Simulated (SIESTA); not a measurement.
# NbIn2Se2 in SIESTA: convergence with basis size

Slab: NbIn2Se2, a slab with vacuum.

```
In Se Nb
1.0
     3.45982    0.00000    0.00000
    -1.72991    2.99629    0.00000
     0.00000    0.00000   24.30757
In Se Nb
2 2 1
Direct
  0.66667 0.33333 0.30855
  0.66667 0.33333 0.69145
  0.66667 0.33333 0.43145
  0.66667 0.33333 0.56855
  0.00000 0.00000 0.50000
```

| Item | Value |
| --- | --- |
| Program | SIESTA 5.4.2 |
| Task | single point |
| Functional | LDA |
| Potentials or basis | PseudoDojo 0.4 standard (LDA files) |
| Basis | SZ (energy shift 0.003 Ry) |
| Grid cutoff | 800 Ry |
| Energy shift | 0.003 Ry |
| k mesh | 7 × 7 × 1 |
| Occupations | fermi-dirac, width 0.05 eV |
| Spin | no spin polarisation |

These are the settings of the first run; the series varies basis size, with any setting tied to it.

Hardware: 1 thread of Intel(R) Xeon(R) Platinum 8488C (Sapphire Rapids), with other jobs on the host.

| basis size | energy less the tightest run, at zero smearing (meV/atom) | largest force (eV/Å) | SCF cycles | CPU time (s) | peak memory (GiB) |
| --- | --- | --- | --- | --- | --- |
| SZ | 708.53 | 0.771 | 16 | 48 | 0.53 |
| SZP | 288.87 | 0.493 | 16 | 130 | 0.76 |
| DZ | 297.42 | 0.508 | 16 | 89 | 0.61 |
| DZP | 125.12 | 0.400 | 14 | 180 | 0.84 |
| DZDP | 51.83 | 0.406 | 14 | 270 | 0.98 |
| TZP | 71.75 | 0.413 | 14 | 250 | 0.94 |
| TZDP | 11.07 | 0.423 | 14 | 370 | 1.1 |
| TZTP | 0.00 | 0.434 | 14 | 560 | 1.3 |

Not settled before the last step: the energy (to 1 meV/atom), the largest force (to 0.005 eV/Å). The tightest run that finished is the yardstick and may itself not be fully converged.
